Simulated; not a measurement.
## Compressing Li$_{3}$Pb: a fit and a missing row

Li$_{3}$Pb, Fm-3m, a = 6.667 Å. The structure is a COD entry; whether it is the stable form wasn't checked. The program: r2SCAN, PAW, 500 eV, Γ-centred 12×12×12 mesh on 4 atoms, Gaussian smearing 0.10 eV; no spin polarisation. Symmetry fixes shape and atoms, so the cell is only scaled; pressure is positive in compression.

```
V (Å³/atom) P (GPa)
     16.300     4.46
     16.855     3.09
     17.411     1.91
     17.967        ?
     18.522     0.02
     19.078    -0.74
     19.634    -1.39
     20.375    -2.12
```

Question: Take V0 = 18.522 Å³/atom, count pressures from its P0 = 0.02 GPa, fit the third-order Birch–Murnaghan form to the other rows, and predict the missing pressure.

Answer: With the Eulerian strain f = ½[(V0/V)^(2/3) − 1] and y = (P − P0)/[3f(1 + 2f)^(5/2)], the form is the line y = B0 + 1.5 B0 (B0′ − 4) f. Rows (f, y): 0.04447, 26.90; 0.03245, 26.95; 0.02105, 27.00; -0.00976, 27.27; -0.01906, 27.18; -0.03079, 27.16. Means f = 0.006393, y = 27.077; Σ(Δf)² = 0.004635, ΣΔfΔy = -0.02000; the slope is their ratio. y = 27.10 − 4.316 f GPa, so B0 = 27.1 GPa and B0′ = 4 + 2 × (-4.316)/(3 × 27.10) = 3.89. At V = 17.967, f = 0.01024, y = 27.056 and P = 0.89 GPa. The run gave 0.89 GPa, the same to the digits shown.

Spin–orbit coupling is left out, which can shift energies with elements as heavy as these.

Cost: 8 runs of about 2.2 core-minutes in all, on Arm Neoverse V2 (shared hosts).